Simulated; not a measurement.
**RbLuS₂O₈: Electric field gradients**

The cell is a computed structure from the Materials Project (it need not be an observed phase), taken as it stands.

```
Rb Lu S O
1.0
     8.90517    0.00000    0.00000
     0.00000    5.11676    0.00000
    -0.70980    0.00000    7.68207
Rb Lu S O
2 2 4 16
Direct
  0.50000 0.18861 0.75000
  0.50000 0.81139 0.25000
  0.00000 0.89537 0.25000
  0.00000 0.10463 0.75000
  0.78899 0.32099 0.34490
  0.78899 0.67901 0.84490
  0.21101 0.67901 0.65510
  0.21101 0.32099 0.15510
  0.17029 0.40700 0.70068
  0.64627 0.68284 0.92274
  0.08090 0.20408 0.03791
  0.91910 0.79592 0.96209
  0.35373 0.31716 0.07726
  0.21421 0.14861 0.31244
  0.64627 0.31716 0.42274
  0.78580 0.85139 0.68756
  0.17029 0.59300 0.20068
  0.08090 0.79592 0.53791
  0.91910 0.20408 0.46209
  0.82971 0.59300 0.29932
  0.78580 0.14861 0.18757
  0.21421 0.85139 0.81244
  0.82971 0.40700 0.79932
  0.35373 0.68284 0.57726
```

Atoms are numbered from 1 in the order listed; like atoms form one site, named after its first atom.

Level of theory: DFT, PBE, plane waves and PAW, scalar-relativistic, 420 eV cutoff, Γ-centred 3×5×3 k-points, Fermi–Dirac smearing 0.02 eV.

C_Q = eQV_zz/h, which is 24.18 MHz for Q = 1 b and V_zz = 10²¹ V/m²; η = (V_xx − V_yy)/V_zz. Directions are in the Cartesian axes of the cell vectors above, for the atom listed; none is given where the gradient is under 0.02 or η is above 0.95.

Problem. Which values are expected at the nuclei?

Solution. 

| site | first atom | first shell | V_zz (10²¹ V/m²) | η | direction of V_zz (x, y, z) |
| --- | --- | --- | --- | --- | --- |
| Rb | 1 | 10 O at 3.02–3.15 Å | 2.51 | 0.53 | 0.35 0.00 0.94 |
| Lu | 3 | 8 O at 2.22–2.43 Å | 7.88 | 0.96 | – |
| S | 5 | 4 O at 1.45–1.52 Å | -2.63 | 0.90 | 0.80 -0.02 -0.60 |
| O9 | 9 | 1 S at 1.49 Å, 1 Lu at 2.22 Å, angle 151°; also 1 Rb at 3.13 Å | 13.96 | 0.07 | 0.30 0.93 -0.23 |
| O10 | 10 | 1 S at 1.45 Å; also 3 Rb at 3.02–3.14 Å | 12.66 | 0.11 | 0.92 -0.03 -0.39 |
| O11 | 11 | 1 S at 1.52 Å; also 2 Lu at 2.33–2.43 Å | 13.50 | 0.27 | 0.70 0.44 0.56 |
| O14 | 14 | 1 S at 1.50 Å; also 1 Lu at 2.32 Å, 1 Rb at 3.15 Å | 12.93 | 0.16 | -0.12 -0.65 0.75 |

At O10, O11 and O14 V_zz points along its bond to S (within 6°) in each case. At O9 V_zz points along the shorter of its two bonds, to S (within 2°).

The largest force is 0.3 eV/Å, so the atoms aren't at the calculated equilibrium and relaxing them would move these values. Without spin–orbit coupling the gradients at and beside Lu can be off by some per cent, at some sites by more. Where η is near 1 the sign of V_zz means little.

Time and hardware: the run behind this (24 atoms in its input) needed 78 s of wall time on one thread of Arm Neoverse V2. Launch command: `dft run input.yaml --threads 1 --pin off --max-ram 2560MiB --backend cpu --events-out ev --progress --plain --runs-dir out`. The host was shared with other jobs. The program was a development build.
